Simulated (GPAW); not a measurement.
The system is CuAu.

```
CELL_PARAMETERS angstrom
2.81075 0.00000 0.00000
0.00000 2.81075 0.00000
0.00000 0.00000 3.68500
ATOMIC_POSITIONS crystal
Au 0.00000 0.00000 0.00000
Cu 0.50000 0.50000 0.50000
```

```yaml
Program: GPAW 26.7.0
Task: relaxation of cell and atoms
Functional: PBEsol
Dispersion: D3(BJ)
Potentials_or_basis: PAW data sets generated in the run's folder for this functional
Cutoff: 600 eV
Basis: pw
k_mesh: 9 × 9 × 7
Occupations: fermi-dirac, width 0.05 eV
Spin: no spin polarisation
```

At the start: pressure -7.9 GPa; volume 14.56 Å³/atom.

Task: Where does the relaxation end?

Result: Over 8 steps the energy falls by 17.0 meV/atom and the volume is 13.90 Å³/atom (-4.5 %); space group P4/mmm (No. 123, to 0.05 Å).

Step by step:
```tsv
step	energy change (eV)	largest force (eV/Å)	pressure (GPa)	volume (Å³)
1	0.0000	0.0000	-7.86	29.11
2	-0.0182	0.0000	-5.46	28.67
3	-0.0327	0.0000	0.55	27.73
4	-0.0330	0.0000	0.02	27.81
5	-0.0332	0.0000	-0.16	27.83
6	-0.0337	0.0000	-0.45	27.86
7	-0.0339	0.0000	-0.32	27.84
8	-0.0339	0.0000	-0.08	27.80
```

Final structure:
```
Au Cu
1.0
     2.78296    0.00000    0.00000
     0.00000    2.78296    0.00000
     0.00000    0.00000    3.58968
Au Cu
1 1
Direct
  0.00000 0.00000 0.00000
  0.50000 0.50000 0.50000
```

Caveat: with these Cu and Au data sets, volumes or pressures lay over 1.5 % or 2 GPa off other programs in two to four cells of ten; the real-space grid changes only in steps as the cell moves; pairwise dispersion overbinds metals, which lowers pressure and volume.

The PBEsol+D3(BJ) cell relaxation behind this (2 atoms in its input) took 2.7 min of wall time on one thread of Arm Neoverse V1. The host was shared, so the time is rough.
